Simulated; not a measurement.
What DFT gives for CsSbF6

```xyz
8
Lattice="4.0107 2.3156 2.7946 -4.0107 2.3156 2.7946 0.0000 -4.6311 2.7946" Properties=species:S:1:pos:R:3 pbc="T T T"
Cs    0.0000    0.0000    4.1918
Sb    0.0000    0.0000    0.0000
F    -0.3393   -3.1320    3.9155
F     2.8821    1.2722    3.9155
F    -2.5428    1.8599    3.9155
F     0.3393    3.1320    4.4682
F    -2.8821   -1.2722    4.4682
F     2.5428   -1.8599    4.4682
```

Single point with r2SCAN, no spin polarisation. Cutoff 500 eV, PAW datasets, 5×5×5 Γ-centred k mesh, fermi-dirac filling (width 0.1 eV).

Problem. Is there a gap, and of what kind?

Solution. The gap is 6.26 eV, direct at the points sampled.

Problem. What does the stress say?

Solution. The pressure is -1.2 GPa (compression positive), so with the atoms held at these fractions the cell would first shrink.

Problem. Give the Bader charges.

Solution. Bader charges in e: Cs +0.97, Sb +3.39, F -0.73. In the mean Sb gives up most and F takes most.

Problem. Where is the largest force?

Solution. The largest is on F3 (and as large on other atoms): 0.13 eV/Å, components (0.01, -0.09, -0.10). It makes 11° with the line to a nearest neighbour, Sb2 at 1.90 Å, pointing towards it.

Problem. What is the character of the valence top and the conduction bottom?

Solution. Within 0.7 eV of the edges, the states project mainly on F p (99 %) below the gap and on Sb s (50 %) and F p (37 %) above it.

Origin: a database entry at a rescaled volume. 

The run behind this (8 atoms in its input) took 82 s of wall time on one thread (processor not recorded). The program was a development build.
